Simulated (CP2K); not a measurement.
**AlIr under changes of volume**

One of the cells (13.427 Å³/atom); the others are scaled copies at fixed shape and fractional positions:

```
CELL_PARAMETERS angstrom
2.99455 0.00000 0.00000
0.00000 2.99455 0.00000
0.00000 0.00000 2.99455
ATOMIC_POSITIONS crystal
Ir 0.50000 0.50000 0.50000
Al 0.00000 0.00000 0.00000
```

The cell comes from a database or a generator and needn't be the stable form of this composition.

```yaml
Program: CP2K 2026.2
Functional: PBEsol
Potentials_or_basis: POTENTIAL_UZH Ir GTH-PBE-q17, Al GTH-PBE-q3; TZVP-MOLOPT-PBE-GTH basis
Density_cutoff: 6123 eV
k_mesh: 9 × 9 × 9
Occupations: fermi-dirac, width 0.05 eV
Spin: no spin polarisation
```

| volume (Å³/atom) | energy over the lowest point (meV/atom) | pressure (GPa) |
| --- | --- | --- |
| 12.621 | 42.53 | 17.7 |
| 12.890 | 18.48 | 11.2 |
| 13.158 | ? | ? |
| 13.427 | 0.00 | 0.3 |
| 13.695 | 3.55 | -4.3 |
| 13.964 | 14.45 | -8.5 |
| 14.232 | 31.92 | -12.2 |

Q: What does the run at 13.158 Å³/atom give?

A: Energy over the lowest point 4.66 meV/atom; pressure 5.5 GPa.

Worked out: A Birch-Murnaghan fit of order 3 (a polynomial in V^(-2/3)) to the other rows has its minimum at 13.44 Å³/atom with B0 = V·E''(V) = 243 GPa and B' = 4.4. It gives 4.69 meV/atom at 13.158 Å³/atom, against the run's 4.66, and -dE/dV = 5.4 GPa, against 5.5.

Energies are extrapolated to zero smearing.

Caveats: the potentials were made for another functional, which shifts forces and pressure; the basis of atomic orbitals isn't converged, which shifts pressures, moduli and gaps.

Timing: 7 timed runs behind this (PBEsol single point; inputs of 2 atoms) needed 52 to 77 s of wall time each (median 66 s), on one thread of Arm Neoverse V2. Launch command: `OMP_NUM_THREADS=1 cp2k.psmp -i alir_eos.inp -o alir_eos.out`. The hosts were shared with other jobs.
